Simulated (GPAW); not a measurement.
In2Pt (Damiaoite) in GPAW: convergence with plane-wave cutoff (eV)

Input of the first run (plane-wave cutoff (eV) 200); the others differ in this setting and in those tied to it:

Contents of run.py:

```python
from ase.dft.bandgap import bandgap
from ase.io import read, write
from ase.units import GPa
from gpaw import GPAW, PW

atoms = read('POSCAR')

calc = GPAW(mode=PW(200),
            xc='LDA',
            kpts={'size': (6, 6, 6), 'gamma': True},
            occupations={'name': 'fermi-dirac', 'width': 0.05},
            nbands=35,
            convergence={'density': 1e-05, 'energy': 1e-05},
            maxiter=100,
            txt='gpaw.txt')
atoms.calc = calc
energy = atoms.get_potential_energy()
forces = atoms.get_forces()
stress = atoms.get_stress()
calc.write('gs.gpw')
write('result.traj', atoms)
print(f'Energy: {energy:.6f} eV')
print('Forces (eV/A):')
print(forces.round(4))
print('Stress (GPa):', (stress / GPa).round(3))
print('Fermi level:', round(calc.get_fermi_level(), 4), 'eV')
print(f'Gap: {bandgap(calc)[0]:.4f} eV, direct: {bandgap(calc, direct=True)[0]:.4f} eV')
```

POSCAR

```
In2Pt
1.0
    0.0000000000      3.1820000000      3.1820000000
    3.1820000000      0.0000000000      3.1820000000
    3.1820000000      3.1820000000      0.0000000000
Pt In
1 2
Direct
    0.0000000000      0.0000000000      0.0000000000
    0.7500000000      0.7500000000      0.7500000000
    0.2500000000      0.2500000000      0.2500000000
```

Potentials or basis: the program's PAW data sets (release 1.2.1) made for this functional, pw.

Command:

```bash
$ OMP_NUM_THREADS=1 python run.py
```

Hardware: 1 thread of Arm Neoverse V2, with other jobs on the host.

| plane-wave cutoff (eV) | energy less the tightest run, at zero smearing (meV/atom) | pressure (GPa) | SCF cycles | CPU time (s) | peak memory (GiB) |
| --- | --- | --- | --- | --- | --- |
| 200 | 1156.08 | -30.69 | 10 | 5.6 | 0.13 |
| 250 | 665.73 | -7.29 | 10 | 8.8 | 0.14 |
| 300 | 467.08 | -9.57 | 10 | 9.9 | 0.14 |
| 350 | 259.78 | -9.45 | 10 | 9.5 | 0.15 |
| 400 | 114.71 | -7.15 | 10 | 14 | 0.15 |
| 500 | 13.24 | -3.77 | 10 | 18 | 0.17 |
| 600 | 1.21 | -3.04 | 10 | 24 | 0.19 |
| 800 | 0.29 | -2.98 | 10 | 34 | 0.22 |
| 1000 | 0.00 | -2.97 | 10 | 53 | 0.28 |

Against the tightest run, the energy stays within 1 meV/atom from 800 on; the pressure stays within 0.1 GPa from 600 on. The tightest run that finished is the yardstick and may itself not be fully converged.

The run has no spin-orbit coupling, so splittings on Pt are missing.
